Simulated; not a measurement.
## SnI4: field gradients at two levels of theory

Cell: a computed structure from the Materials Project (it need not be an observed phase), its atoms then relaxed with PBE in this cell.

```cif
data_SnI4
_symmetry_space_group_name_H-M 'Pa-3'
_symmetry_Int_Tables_number 205
_cell_length_a 12.6159
_cell_length_b 12.6159
_cell_length_c 12.6159
_cell_angle_alpha 90.000
_cell_angle_beta 90.000
_cell_angle_gamma 90.000
loop_
_atom_site_label
_atom_site_type_symbol
_atom_site_symmetry_multiplicity
_atom_site_Wyckoff_symbol
_atom_site_fract_x
_atom_site_fract_y
_atom_site_fract_z
Sn Sn 8 c 0.1317 0.1317 0.1317
I9 I 8 c 0.2553 0.2553 0.2553
I17 I 24 d 0.0145 0.0020 0.2566
```

One atom of each set is listed.

First run. Level of theory: DFT, PBE, plane waves and PAW, scalar-relativistic, 420 eV cutoff, Γ-centred 3×3×3 k-points, Fermi–Dirac smearing 0.02 eV.

```csv
site,V_zz (10²¹ V/m²),η
Sn,-0.61,0.00
I9,87.5,0.00
I17,85.4,0.02
```

Second run. The same atoms and settings, except that the functional is r2SCAN and the cutoff is 500 eV.

Q: What does the second run give?

A: 

```
site   V_zz     η  change of V_zz
  Sn  -0.60  0.00           +0.01
  I9   85.6  0.00           -1.94
 I17   84.0  0.01           -1.42
```

The largest change of V_zz is on I9, from 87.5 to 85.6. In per cent, |V_zz| changes by -3 on Sn, -2 on I (all sites that start above 0.5). Isomer shifts (Sn against SnO₂, from the density at the nucleus and a line fitted to measured compounds for each functional; the lines scatter by about 0.1 mm/s, so smaller changes between functionals mean little): Sn 1.58 → 1.57 mm/s.

Without spin–orbit coupling the gradients at and beside I can be off by some per cent, at some sites by more.
For the second run: With these PAW files V_zz is typically within 2 to 3 % of all-electron values, but misses above 10 % occur on I, Sn.

Cost: of two timed runs behind this (inputs of 40 atoms), the shorter took 3.9 min of wall time and the longer 5.6 min, on 4 threads of Arm Neoverse V1. Launch command: `dft run input.yaml --threads 4 --pin off --max-ram 8192MiB --backend cpu --events-out ev --progress --plain --runs-dir out`. The hosts were shared, so the times are rough. The program was a development build.
